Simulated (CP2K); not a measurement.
The system is ScAs.

```
As Sc
1.0
     3.86363    0.00000    0.00000
     1.93182    3.34600    0.00000
     1.93182    1.11533    3.15464
As Sc
1 1
Direct
  0.50000 0.50000 0.50000
  0.00000 0.00000 0.00000
```

Base run:

| Item | Value |
| --- | --- |
| Program | CP2K 2026.2 |
| Functional | PBE |
| Potentials or basis | POTENTIAL_UZH As GTH-PBE-q5, Sc GTH-PBE-q11; TZVP-MOLOPT-PBE-GTH basis |
| Density cutoff | 6123 eV |
| k mesh | 8 × 8 × 8 |
| Occupations | gaussian, width 0.02 eV |
| Spin | no spin polarisation |

Its results: band gap on the k mesh none (metal or under the smearing width); pressure 1.2 GPa.

The run is repeated on the same cell with these changes: functional from PBE to RPBE; occupations from gaussian, width 0.02 eV to gaussian, width 0.1 eV. What comes out?

Band gap on the k mesh none (metal or under the smearing width); pressure 3.1 GPa.

Caveats: the basis of atomic orbitals isn't converged, which shifts pressures, moduli and gaps; the potentials were made for another functional, which shifts forces and pressure (some runs).

Wall times with 2 atoms in the input: RPBE single point, 67 s; PBE single point, 70 s. They ran on one thread of AMD EPYC 7R43 (Zen 3). Launch command: `OMP_NUM_THREADS=1 cp2k.psmp -i scas_scf.inp -o scas_scf.out`. This isn't a like-for-like benchmark. The hosts were shared, so the times are rough.
